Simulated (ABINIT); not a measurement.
# Cr (P6_3/mmc) in ABINIT: notebook

The runs below take Cr through single point, with PBE.

Program: ABINIT 10.8.3 (patched build). These are calculated values, not measurements. Logs are shortened: lines on timing, memory, paths and dates and some standing lists are left out, and cuts for length are marked. The log counts tension as positive stress, the text compression.

### Step 1. The structure

It takes space group P6_3/mmc (No. 194, hexagonal). Conventional cell: a = 2.714 Å, b = 2.714 Å, c = 4.410 Å, α = 90.00°, β = 90.00°, γ = 120.00°. Cr (site symmetry -6m2) is surrounded by 12 Cr at 2.71 Å.

This isn't the form of Cr at room conditions, which is bcc.

### Step 2. Single point, PBE

The input, run.abi:

```
pp_dirpath "./"
pseudos "Cr.GGA_PBE-JTH.xml"

acell 2.714 2.714 4.41 Angstrom
rprim
     1.0000000000     0.0000000000     0.0000000000
    -0.5000000000     0.8660254038     0.0000000000
     0.0000000000     0.0000000000     1.0000000000
ntypat 1
znucl 24
natom 2
typat 1 1
xred
     0.6666666667     0.3333333333     0.7500000000
     0.3333333333     0.6666666667     0.2500000000

ecut 23.0
pawecutdg 45.0
pawxcdev 0

kptopt 1
ngkpt 11 11 6
nshiftk 1
shiftk 0.0 0.0 0.0

ixc 11

nband 18
occopt 3
tsmear 0.05 eV

nstep 100
tolvrs 1.0e-9

iomode 3
prtwf 0
prtden 0
prteig 0
prtebands 0
```

Potentials or basis: JTH PAW PBE v2.0.

Launch:

```console
$ abinit run.abi > log 2>&1
```

run.abo:

```text
.Version 10.8.3 of ABINIT
 Symmetries : space group P6_3/m m c (#194); Bravais hP (primitive hexag.)
================================================================================
 Values of the parameters that define the memory need of the present run
     intxc =       0    ionmov =       0      iscf =      17    lmnmax =      18
     lnmax =       6     mgfft =      36  mpssoang =       3    mqgrid =    3001
     natom =       2  nloc_mem =       2    nspden =       1   nspinor =       1
    nsppol =       1      nsym =      24    n1xccc =       1    ntypat =       1
    occopt =       3   xclevel =       2
       mpw =        1021          nfft =       20736          nkpt =          64
 PAW method is used; the additional fine FFT grid is defined by:
   mgfftf=        54    nfftf =     55296
================================================================================
================================================================================

--------------------------------------------------------------------------------
------------- Echo of variables that govern the present computation ------------
--------------------------------------------------------------------------------
 -outvars: echo values of preprocessed input variables --------
            acell      5.1287167057E+00  5.1287167057E+00  8.3336922153E+00 Bohr
              amu      5.19961000E+01
             ecut      2.30000000E+01 Hartree
                       outvar_i_n : Printing only first  50 k-points.
              ixc          11
                       outvar_i_n : Printing only first  50 k-points.
         kptrlatt       11    0    0      0   11    0      0    0    6
          kptrlen      5.00021533E+01
            natom           2
            nband          18
            ngfft          24      24      36
          ngfftdg          32      32      54
             nkpt          64
            nstep         100
             nsym          24
           ntypat           1
                       prtocc : prtvol=0, do not print more k-points.
           occopt           3
        pawecutdg      4.50000000E+01 Hartree
         pawxcdev           0
           prtden           0
        prtebands           0
           prteig           0
            prtwf           0
            rprim      1.0000000000E+00  0.0000000000E+00  0.0000000000E+00
                      -5.0000000000E-01  8.6602540380E-01  0.0000000000E+00
                       0.0000000000E+00  0.0000000000E+00  1.0000000000E+00
          spgroup         194
           tolvrs      1.00000000E-09
           tsmear      1.83746611E-03 Hartree
            typat      1  1
           useylm           1
                       outvars : Printing only first  50 k-points.
           xangst      1.3570000000E+00  7.8346431530E-01  3.3075000000E+00
                       9.6921692124E-19  1.5669286306E+00  1.1025000000E+00
            xcart      2.5643583529E+00  1.4805329853E+00  6.2502691614E+00
                       1.8315545377E-18  2.9610659707E+00  2.0834230538E+00
             xred      6.6666666667E-01  3.3333333333E-01  7.5000000000E-01
                       3.3333333333E-01  6.6666666667E-01  2.5000000000E-01
            znucl       24.00000

================================================================================

 chkinp: Checking input parameters for consistency.

================================================================================
== DATASET  1 ==================================================================

--- !DatasetInfo
iteration_state: {dtset: 1, }
dimensions: {natom: 2, nkpt: 64, mband: 18, nsppol: 1, nspinor: 1, nspden: 1, mpw: 1021, }
cutoff_energies: {ecut:  23.0, pawecutdg:  45.0, }
electrons: {nelect:   2.80000000E+01, charge:   0.00000000E+00, occopt:   3.00000000E+00, tsmear:   1.83746611E-03, }
meta: {optdriver: 0, ionmov: 0, optcell: 0, iscf: 17, paral_kgb: 0, }
...

 Exchange-correlation functional for the present dataset will be:
  GGA: Perdew-Burke-Ernzerhof functional - ixc=11
  J.P.Perdew, K.Burke, M.Ernzerhof, PRL 77, 3865 (1996)

 Real(R)+Recip(G) space primitive vectors, cartesian coordinates (Bohr,Bohr^-1):
 R(1)=  5.1287167  0.0000000  0.0000000  G(1)=  0.1949805  0.1125721  0.0000000
 R(2)= -2.5643584  4.4415990  0.0000000  G(2)=  0.0000000  0.2251441  0.0000000
 R(3)=  0.0000000  0.0000000  8.3336922  G(3)=  0.0000000  0.0000000  0.1199948
 Unit cell volume ucvol=  1.8983903E+02 bohr^3
 Angles (23,13,12)=  9.00000000E+01  9.00000000E+01  1.20000000E+02 degrees

 Coarse grid specifications (used for wave-functions):

[... 44 lines left out ...]
 ETOT 16  -174.78853770597     4.213E-09 2.757E-05 6.001E-06
 ETOT 17  -174.78853770521     7.624E-10 9.272E-05 3.224E-06
 ETOT 18  -174.78853770431     8.966E-10 1.981E-05 6.846E-08
 ETOT 19  -174.78853770434    -2.763E-11 6.603E-05 2.927E-09
 ETOT 20  -174.78853770434    -9.948E-13 1.367E-05 1.175E-10

 At SCF step   20       nres2   =  1.18E-10 < tolvrs=  1.00E-09 =>converged.

 Cartesian components of stress tensor (hartree/bohr^3)
  sigma(1 1)=  1.04649758E-03  sigma(3 2)=  0.00000000E+00
  sigma(2 2)=  1.04649758E-03  sigma(3 1)=  0.00000000E+00
  sigma(3 3)=  7.14049432E-04  sigma(2 1)=  0.00000000E+00

--- !ResultsGS
iteration_state: {dtset: 1, }
comment   : Summary of ground state results
lattice_vectors:
- [  5.1287167,   0.0000000,   0.0000000, ]
- [ -2.5643584,   4.4415990,   0.0000000, ]
- [  0.0000000,   0.0000000,   8.3336922, ]
lattice_lengths: [   5.12872,    5.12872,    8.33369, ]
lattice_angles: [ 90.000,  90.000, 120.000, ] # degrees, (23, 13, 12)
lattice_volume:   1.8983903E+02
convergence: {deltae: -9.948E-13, res2:  1.175E-10, residm:  1.367E-05, diffor: null, }
etotal    :  -1.74788538E+02
entropy   :   0.00000000E+00
fermie    :   2.97542226E-01
cartesian_stress_tensor: # hartree/bohr^3
- [  1.04649758E-03,   0.00000000E+00,   0.00000000E+00, ]
- [  0.00000000E+00,   1.04649758E-03,   0.00000000E+00, ]
- [  0.00000000E+00,   0.00000000E+00,   7.14049432E-04, ]
pressure_GPa:  -2.7529E+01
xred      :
- [  6.6667E-01,   3.3333E-01,   7.5000E-01, Cr]
- [  3.3333E-01,   6.6667E-01,   2.5000E-01, Cr]
cartesian_forces: # hartree/bohr
- [  7.87520167E-29,   2.27337490E-28,  -0.00000000E+00, ]
- [ -7.87520167E-29,  -2.27337490E-28,  -0.00000000E+00, ]
force_length_stats: {min:   2.40591385E-28, max:   2.40591385E-28, mean:   2.40591385E-28, }
...

 Integrated electronic density in atomic spheres:
 ------------------------------------------------
 Atom  Sphere_radius  Integrated_density
    1        2.10818         12.00743200
    2        2.10818         12.00743200

================================================================================

 ----iterations are completed or convergence reached----

 Mean square residual over all n,k,spin=   29.397E-09; max=  13.668E-06
 reduced coordinates (array xred) for    2 atoms
       0.666666666667      0.333333333333      0.750000000000
       0.333333333333      0.666666666667      0.250000000000
 rms dE/dt=  5.2719E-28; max dE/dt=  8.0779E-28; dE/dt below (all hartree)
    1      -0.000000000000     -0.000000000000      0.000000000000
    2       0.000000000000      0.000000000000      0.000000000000

 cartesian coordinates (angstrom) at end:
    1      1.35700000000000     0.78346431530440     3.30750000000000
    2      0.00000000000000     1.56692863060880     1.10250000000000

 cartesian forces (hartree/bohr) at end:
    1      0.00000000000000     0.00000000000000    -0.00000000000000
    2     -0.00000000000000    -0.00000000000000    -0.00000000000000
 frms,max,avg= 1.3890550E-28 2.2733749E-28   0.000E+00  0.000E+00  0.000E+00 h/b

 cartesian forces (eV/Angstrom) at end:
    1      0.00000000000000     0.00000000000000    -0.00000000000000
    2     -0.00000000000000    -0.00000000000000    -0.00000000000000
 frms,max,avg= 7.1428080E-27 1.1690164E-26   0.000E+00  0.000E+00  0.000E+00 e/A
 length scales=  5.128716705714  5.128716705714  8.333692215253 bohr
              =  2.714000000000  2.714000000000  4.410000000000 angstroms
 Fermi (or HOMO) energy (hartree) =   0.29754   Average Vxc (hartree)=  -0.44713
 Eigenvalues (hartree) for nkpt=  64  k points:
 kpt#   1, nband= 18, wtk=  0.00138, kpt=  0.0000  0.0000  0.0000 (reduced coord)
  -2.33357   -2.33036   -1.28549   -1.27109   -1.27109   -1.26864   -1.26864   -1.26748
   0.03555    0.17344    0.28536    0.28624    0.28624    0.30009    0.30009    0.31730
   0.31730    0.32005
      occupation numbers for kpt#   1
   2.00000    2.00000    2.00000    2.00000    2.00000    2.00000    2.00000    2.00000
   2.00000    2.00000    1.99737    1.99575    1.99575    0.40037    0.40037    0.00004
   0.00004    0.00001
 prteigrs : prtvol=0 or 1, do not print more k-points.

--- !EnergyTerms
iteration_state     : {dtset: 1, }
comment             : Components of total free energy in Hartree
kinetic             :  3.02041210291319E+01
hartree             :  3.65185211379998E+01
xc                  : -9.34172017927599E+00
Ewald energy        : -1.24095918227755E+02
psp_core            :  7.96857481362618E+00
local_psp           : -1.05150544278984E+02
PAW spherical_terms : -1.08898819325213E+01
internal            : -1.74786847637779E+02
'-kT*entropy'       : -1.68459861579214E-03
total_energy        : -1.74788532236395E+02
total_energy_eV     : -4.75623826205264E+03
...

--- !EnergyTermsDC
iteration_state     : {dtset: 1, }
comment             : '"Double-counting" decomposition of free energy'
band_energy         : -2.18291919109322E+01
Ewald energy        : -1.24095918227755E+02
psp_core            :  7.96857481362618E+00
xc_dc               : -3.37021754020774E+01
PAW spherical_terms : -3.12814237858281E+00
internal            : -1.74786853105721E+02
'-kT*entropy'       : -1.68459861579214E-03
total_energy_dc     : -1.74788537704337E+02
total_energy_dc_eV  : -4.75623841084293E+03
...

--- !EnergyTermsWithPAWCore
iteration_state     : {dtset: 1, }
comment             : 'Components of total free energy, including PAW core contributions'
Total energy        : -2.10170265009744E+03
Total energy DC     : -2.10170265556538E+03
Total energy (eV)   : -5.71902425860033E+04
Total energy DC (eV): -5.71902427347936E+04
...

 Cartesian components of stress tensor (hartree/bohr^3)
  sigma(1 1)=  1.04649758E-03  sigma(3 2)=  0.00000000E+00
  sigma(2 2)=  1.04649758E-03  sigma(3 1)=  0.00000000E+00
  sigma(3 3)=  7.14049432E-04  sigma(2 1)=  0.00000000E+00

-Cartesian components of stress tensor (GPa)         [Pressure= -2.7529E+01 GPa]
- sigma(1 1)=  3.07890218E+01  sigma(3 2)=  0.00000000E+00
- sigma(2 2)=  3.07890218E+01  sigma(3 1)=  0.00000000E+00
- sigma(3 3)=  2.10080596E+01  sigma(2 1)=  0.00000000E+00

== END DATASET(S) ==============================================================
================================================================================

 -outvars: echo values of variables after computation  --------
            acell      5.1287167057E+00  5.1287167057E+00  8.3336922153E+00 Bohr
           etotal     -1.7478853770E+02
            fcart      7.8752016664E-29  2.2733749010E-28 -0.0000000000E+00
                      -7.8752016664E-29 -2.2733749010E-28 -0.0000000000E+00
            rprim      1.0000000000E+00  0.0000000000E+00  0.0000000000E+00
                      -5.0000000000E-01  8.6602540380E-01  0.0000000000E+00
                       0.0000000000E+00  0.0000000000E+00  1.0000000000E+00
           strten      1.0464975820E-03  1.0464975804E-03  7.1404943241E-04
                       0.0000000000E+00  0.0000000000E+00  0.0000000000E+00
           xangst      1.3570000000E+00  7.8346431530E-01  3.3075000000E+00
                       9.6921692124E-19  1.5669286306E+00  1.1025000000E+00
             xred      6.6666666667E-01  3.3333333333E-01  7.5000000000E-01
                       3.3333333333E-01  6.6666666667E-01  2.5000000000E-01
 Calculation completed.
```

Run time: 36 s. Hardware: 1 thread of Intel Xeon 6975P-C (Granite Rapids), shared host; peak memory 0.13 GiB.

Results:

| Property | Result |
| --- | --- |
| Free energy | -4756.2384 eV |
| Pressure | -27.5 GPa |
| Band gap on the k mesh | none (metal or under the smearing width) |
| Valence electrons inside the program's atomic spheres | Cr 12.01 (radii [1.1156] Å) |

Stress tensor (GPa, compression positive):
```
-30.79   0.00   0.00
  0.00 -30.79   0.00
  0.00   0.00 -21.01
```

Levels at points of the mesh, in eV from the Fermi level:
```
           k point  band 11  band 12  band 13  band 14  band 15  band 16  band 17  band 18
(0.00, 0.00, 0.00)    -0.33    -0.31    -0.31     0.07     0.07     0.54     0.54     0.61
(0.00, 0.00, 0.50)    -0.85    -0.85    -0.37    -0.37    -0.37    -0.37     1.44     1.44
```

Caveat: the run has no spin polarisation.

### Step 3. Single point, PBE, collinear spin, ferromagnetic start

run.abi: that of step 2 with these lines changed.

```diff
@@ -27,5 +27,10 @@
 
-nband 18
+nband 20
 occopt 3
 tsmear 0.05 eV
+
+nsppol 2
+spinat
+     0.0000000000     0.0000000000     3.0000000000
+     0.0000000000     0.0000000000     3.0000000000
```

Potentials or basis: JTH PAW PBE v2.0.

Launch:

```console
$ abinit run.abi > log 2>&1
```

run.abo:

```text
.Version 10.8.3 of ABINIT
 Symmetries : space group P6_3/m m c (#194); Bravais hP (primitive hexag.)
================================================================================
 Values of the parameters that define the memory need of the present run
     intxc =       0    ionmov =       0      iscf =      17    lmnmax =      18
     lnmax =       6     mgfft =      36  mpssoang =       3    mqgrid =    3001
     natom =       2  nloc_mem =       2    nspden =       2   nspinor =       1
    nsppol =       2      nsym =      24    n1xccc =       1    ntypat =       1
    occopt =       3   xclevel =       2
       mpw =        1021          nfft =       20736          nkpt =          64
 PAW method is used; the additional fine FFT grid is defined by:
   mgfftf=        54    nfftf =     55296
================================================================================
================================================================================

--------------------------------------------------------------------------------
------------- Echo of variables that govern the present computation ------------
[... 471 lines left out ...]
- sigma(2 2)=  2.68813419E+01  sigma(3 1)=  0.00000000E+00
- sigma(3 3)=  2.24164948E+01  sigma(2 1)=  0.00000000E+00

== END DATASET(S) ==============================================================
================================================================================

 -outvars: echo values of variables after computation  --------
            acell      5.1287167057E+00  5.1287167057E+00  8.3336922153E+00 Bohr
           etotal     -1.7478921950E+02
            fcart      1.5750403333E-28  9.0934996039E-29 -0.0000000000E+00
                      -1.5750403333E-28 -9.0934996039E-29 -0.0000000000E+00
            rprim      1.0000000000E+00  0.0000000000E+00  0.0000000000E+00
                      -5.0000000000E-01  8.6602540380E-01  0.0000000000E+00
                       0.0000000000E+00  0.0000000000E+00  1.0000000000E+00
           strten      9.1367824124E-04  9.1367823969E-04  7.6192117008E-04
                       0.0000000000E+00  0.0000000000E+00  0.0000000000E+00
           xangst      1.3570000000E+00  7.8346431530E-01  3.3075000000E+00
                       9.6921692124E-19  1.5669286306E+00  1.1025000000E+00
             xred      6.6666666667E-01  3.3333333333E-01  7.5000000000E-01
                       3.3333333333E-01  6.6666666667E-01  2.5000000000E-01
 Calculation completed.
```

It took 84 s on 1 thread of Intel Xeon 6975P-C (Granite Rapids), shared host; peak memory 0.18 GiB.

Results:

- Free energy: -4756.2570 eV
- Pressure: -25.4 GPa
- Band gap on the k mesh: none (metal or under the smearing width)
- Net moment: 1.71 μB per cell
- Site moments: Cr +0.75 μB
- Valence electrons inside the program's atomic spheres: Cr 12.01 (radii [1.1156] Å)
